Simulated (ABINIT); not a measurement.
The system is ScGa3.

```
Ga Sc
1.0
     4.09500    0.00000    0.00000
     0.00000    4.09500    0.00000
     0.00000    0.00000    4.09500
Ga Sc
3 1
Direct
  0.50000 0.50000 0.00000
  0.50000 0.00000 0.50000
  0.00000 0.50000 0.50000
  0.00000 0.00000 0.00000
```

Program: ABINIT 10.8.3 (patched build). Alike in all runs: task band structure; no spin polarisation; cell as given; k mesh 7 × 7 × 7; cutoff (eV) 463; smearing fermi-dirac 0.05 eV.

Question: Order these runs on this cell by their pressure, lowest first.
A. level LDA; potentials or basis JTH PAW LDA v2.0
B. level SOGGA; potentials or basis JTH PAW PBE v2.0
C. level BP86; potentials or basis JTH PAW PBE v2.0
D. level HCTH407; potentials or basis JTH PAW PBE v2.0
E. level WC; potentials or basis JTH PAW PBE v2.0

Answer: A (-5.6 GPa), B (-3.9 GPa), E (-2.4 GPa), D (-0.1 GPa), C (1.8 GPa).

Caveats: the PAW data sets were made with another functional, which shifts forces and pressure a little (some runs).

Runs at the PBE level aren't shown here.

Wall-clock times with 4 atoms in the input: LDA band structure, 78 s; BP86 band structure, 86 s; SOGGA band structure, 1.7 min; HCTH407 band structure, 1.7 min; WC band structure, 1.8 min. They ran on one thread of Arm Neoverse V2. This isn't a like-for-like benchmark. The hosts were shared with other jobs.
